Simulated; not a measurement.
Here is a calculation.

File input.yaml:

```yaml
crystal:
  lattice:
    - [-1.6600964644, 1.6600964644, 4.0931896642]
    - [1.6600964644, -1.6600964644, 4.0931896642]
    - [1.6600964644, 1.6600964644, -4.0931896642]
  atoms:
    - { symbol: Mo, position: [0.0, 0.0, 0.0] }
    - { symbol: Ge, position: [0.33832571, 0.33832571, 0.0] }
    - { symbol: Ge, position: [0.66167429, 0.66167429, 0.0] }
kpoints:
  mp_grid: { grid: [11, 11, 11] }
  band_path:
    path:
      - [0.0, 0.0, 0.0]
      - [-0.5, 0.5, 0.0]
      - [-0.5, 0.5, -0.082245646]
      - [-0.291122823, 0.291122823, -0.291122823]
      - [0.0, 0.0, 0.0]
      - [0.5, 0.5, -0.5]
      - [0.291122823, 0.708877177, -0.708877177]
      - [0.0, 0.5, -0.5]
    npoints: 8
scf:
  occupations: { method: fermi_dirac, width: 0.05 }
hamiltonian:
  xc: pbesol
  pseudopotentials: { kind: all_electron, lapw: { basis_error: 0.002 } }
output:
  forces: true
  stress: true
  eigenvalues: true
```

Potentials or basis: all-electron LAPW, scalar-relativistic.

The run is started by

```bash
$ dft run input.yaml --threads 2 --pin off --max-ram 8192MiB --backend cpu --events-out ev --progress --plain --runs-dir out
```

(1) Predict the band gap along the path.

(2) Predict the largest force.

## Answers

(1) none (metal or under the smearing width).

(2) 0.062 eV/Å.

Run time: the PBEsol band structure behind this (3 atoms in its input) needed 40 s of wall time on 2 threads of Arm Neoverse V2, with a peak memory of 0.67 GiB. The host was shared with other jobs. The program was a development build.
